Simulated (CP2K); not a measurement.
Here is a CP2K 2026.2 calculation.

The input pdrh_bands.inp:

```
&GLOBAL
  PROJECT pdrh_bands
  RUN_TYPE ENERGY_FORCE
  PRINT_LEVEL LOW
&END GLOBAL
&FORCE_EVAL
  METHOD QS
  STRESS_TENSOR ANALYTICAL
  &DFT
    BASIS_SET_FILE_NAME BASIS_MOLOPT_UZH
    POTENTIAL_FILE_NAME GTH_POTENTIALS
    &MGRID
      CUTOFF 500
      REL_CUTOFF 60
      NGRIDS 5
    &END MGRID
    &QS
      METHOD GPW
      EPS_DEFAULT 1.0E-10
    &END QS
    &KPOINTS
      SCHEME MONKHORST-PACK 11 11 11
      GAMMA_CENTERED T
      SYMMETRY T
      SYMMETRY_BACKEND SPGLIB
    &END KPOINTS
    &SCF
      SCF_GUESS ATOMIC
      EPS_SCF 1.0E-6
      MAX_SCF 100
      ADDED_MOS 16
      CHOLESKY OFF
      EPS_EIGVAL 1.0E-7
      &DIAGONALIZATION ON
        ALGORITHM STANDARD
      &END DIAGONALIZATION
      &MIXING ON
        METHOD BROYDEN_MIXING
        ALPHA 0.4
        BETA 1.5
        NBUFFER 8
      &END MIXING
      &SMEAR ON
        METHOD FERMI_DIRAC
        ELECTRONIC_TEMPERATURE [K] 300.557
      &END SMEAR
    &END SCF
    &XC
      &XC_FUNCTIONAL
        &LDA_X
        &END LDA_X
        &LDA_C_PW
        &END LDA_C_PW
      &END XC_FUNCTIONAL
    &END XC
    &PRINT
      &KPOINTS ON
      &END KPOINTS
      &MULLIKEN ON
      &END MULLIKEN
      &MO ON
        ENERGIES T
        OCCUPATION_NUMBERS T
        &EACH
          QS_SCF 0
        &END EACH
        ADD_LAST NUMERIC
      &END MO
      &BAND_STRUCTURE
        FILE_NAME bands.bs
        ADDED_MOS 4
        &KPOINT_SET
          UNITS B_VECTOR
          NPOINTS 10
          SPECIAL_POINT GAMMA 0.00000000 0.00000000 0.00000000
          SPECIAL_POINT L 0.50000000 0.00000000 0.00000000
          SPECIAL_POINT B1 0.50000000 0.18758584 -0.18758584
        &END KPOINT_SET
        &KPOINT_SET
          UNITS B_VECTOR
          NPOINTS 10
          SPECIAL_POINT B 0.81241416 0.50000000 0.18758584
          SPECIAL_POINT Z 0.50000000 0.50000000 0.50000000
          SPECIAL_POINT GAMMA 0.00000000 0.00000000 0.00000000
          SPECIAL_POINT X 0.34379292 0.00000000 -0.34379292
        &END KPOINT_SET
        &KPOINT_SET
          UNITS B_VECTOR
          NPOINTS 10
          SPECIAL_POINT Q 0.65620708 0.34379292 0.00000000
          SPECIAL_POINT F 0.50000000 0.50000000 0.00000000
          SPECIAL_POINT P1 0.65620708 0.65620708 0.18758584
          SPECIAL_POINT Z 0.50000000 0.50000000 0.50000000
        &END KPOINT_SET
        &KPOINT_SET
          UNITS B_VECTOR
          NPOINTS 10
          SPECIAL_POINT L 0.50000000 0.00000000 0.00000000
          SPECIAL_POINT P 0.81241416 0.34379292 0.34379292
        &END KPOINT_SET
      &END BAND_STRUCTURE
    &END PRINT
  &END DFT
  &SUBSYS
    &CELL
      A 4.7690197085 0.0000000000 0.0000000000
      B 3.9712733968 2.6405561134 0.0000000000
      C 3.9712733968 1.1997732936 2.3522501211
      PERIODIC XYZ
    &END CELL
    &COORD
      SCALED
      Pd  0.0000000000 0.0000000000 0.0000000000
      Rh  0.5000000000 0.5000000000 0.5000000000
    &END COORD
    &KIND Pd
      BASIS_SET TZVP-MOLOPT-PBE-GTH-q18
      POTENTIAL GTH-PADE-q18
    &END KIND
    &KIND Rh
      BASIS_SET TZVP-MOLOPT-PBE-GTH-q17
      POTENTIAL GTH-PADE-q17
    &END KIND
    &PRINT
      &ATOMIC_COORDINATES ON
      &END ATOMIC_COORDINATES
      &CELL ON
      &END CELL
    &END PRINT
  &END SUBSYS
  &PRINT
    &FORCES ON
    &END FORCES
    &STRESS_TENSOR ON
    &END STRESS_TENSOR
  &END PRINT
&END FORCE_EVAL
```

Potentials or basis: GTH_POTENTIALS Pd GTH-PADE-q18, Rh GTH-PADE-q17; TZVP-MOLOPT-PBE-GTH basis.

Command:

```console
$ OMP_NUM_THREADS=1 cp2k.psmp -i pdrh_bands.inp -o pdrh_bands.out
```

Q: What does it give for the Mulliken charges?

A: Pd +0.51; Rh -0.51 e.

Q: What does it give for the pressure?

A: -21.7 GPa.

Q: Predict the band gap on the k mesh.

A: None (metal or under the smearing width).

Levels at the corners of the path, in eV from the Fermi level:
```csv
point,band 13,band 14,band 15,band 16,band 17,band 18,band 19,band 20,band 21,band 22
Γ,-2.89,-2.85,-2.85,-1.17,-1.17,0.28,0.28,0.71,7.56,17.77
L,-2.73,-2.21,-1.96,-1.19,-0.17,0.71,3.47,4.01,8.95,9.54
B1,-2.91,-2.52,-1.48,-1.33,-0.20,0.18,6.20,6.42,7.53,7.68
B,-2.91,-2.52,-1.48,-1.33,-0.20,0.18,6.20,6.42,7.53,7.68
Z,-2.80,-2.80,-2.36,-2.36,-1.42,-1.42,-0.55,-0.55,14.58,15.18
Γ,-2.89,-2.85,-2.85,-1.17,-1.17,0.28,0.28,0.71,7.56,17.77
X,-3.05,-2.53,-1.54,-1.18,-0.32,0.13,6.05,6.47,7.59,8.58
Q,-3.05,-2.53,-1.54,-1.18,-0.32,0.13,6.05,6.47,7.59,8.58
F,-2.93,-0.20,0.07,0.32,0.64,0.69,0.77,3.03,7.51,11.05
P1,-2.82,-1.12,-0.22,-0.07,0.03,0.69,2.24,2.71,7.48,12.03
Z,-2.80,-2.80,-2.36,-2.36,-1.42,-1.42,-0.55,-0.55,14.58,15.18
L,-2.73,-2.21,-1.96,-1.19,-0.17,0.71,3.47,4.01,8.95,9.54
P,-2.82,-1.12,-0.22,-0.07,0.03,0.69,2.24,2.71,7.48,12.03
```

Caveat: so large a pressure means that the cell lies far from this level's equilibrium, or that cutoff or potentials fall short; the basis of atomic orbitals isn't converged, which shifts pressures, moduli and gaps.

The LDA band structure behind this (2 atoms in its input) took 5.5 min of wall time on one thread of Arm Neoverse V2. The host was shared with other jobs, which can slow a run.
